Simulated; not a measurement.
## CrPbO3 under changes of volume

One of the cells (12.020 Å³/atom); the others are scaled copies at fixed shape and fractional positions:

```xyz
5
Lattice="3.9171 0.0000 0.0000 0.0000 3.9171 0.0000 0.0000 0.0000 3.9171" Properties=species:S:1:pos:R:3 pbc="T T T"
Pb    1.9585    1.9585    1.9585
Cr    0.0000    0.0000    0.0000
O     1.9585    0.0000    0.0000
O     0.0000    1.9585    0.0000
O     0.0000    0.0000    1.9585
```

The cell is a database's computed one.

* Program: an electronic-structure code
* Functional: PBEsol
* Potentials or basis: built-in PAW
* Cutoff: 420 eV (not typed: the program's choice for these potentials)
* k mesh: 7 × 7 × 7
* Occupations: fermi-dirac, width 0.05 eV
* Spin: collinear spin, ferromagnetic start
* Starting moments: [0.0, 3.0, 0.0, 0.0, 0.0] μB

```tsv
volume (Å³/atom)	energy over the lowest point (meV/atom)	pressure (GPa)
11.299	0.00	-1.6
11.539	5.34	-5.4
11.780	16.01	-8.8
12.020	31.57	-11.8
12.261	51.41	-14.5
12.501	74.93	-16.8
12.741	?	?
```

What does the run at 12.741 Å³/atom give?

Energy over the lowest point 101.81 meV/atom; pressure -18.9 GPa.

Worked out: A Birch-Murnaghan fit of order 3 (a polynomial in V^(-2/3)) to the other rows has its minimum at 11.21 Å³/atom, just outside them, with B0 = V·E''(V) = 198 GPa and B' = 4.6. It gives 101.81 meV/atom at 12.741 Å³/atom, against the run's 101.81, and -dE/dV = -19.0 GPa, against -18.9.

Energies are extrapolated to zero smearing.

Caveats: a cell with one magnetic atom can't hold antiferromagnetic order, which such compounds often take; the PAW data sets come from PBE, with cores solved anew for the run's functional, which leaves a small shift of forces and pressure.

Timing: 7 timed runs behind this (PBEsol single point; inputs of 5 atoms) needed 3.6 to 4.8 s of wall time each (median 4.4 s), on 2 threads of Arm Neoverse V1. Launch command: `dft run input.yaml --threads 2 --pin off --max-ram 5632MiB --backend cpu --events-out ev --progress --plain --runs-dir out`. The hosts were shared, so the times are rough. The program was a development build.
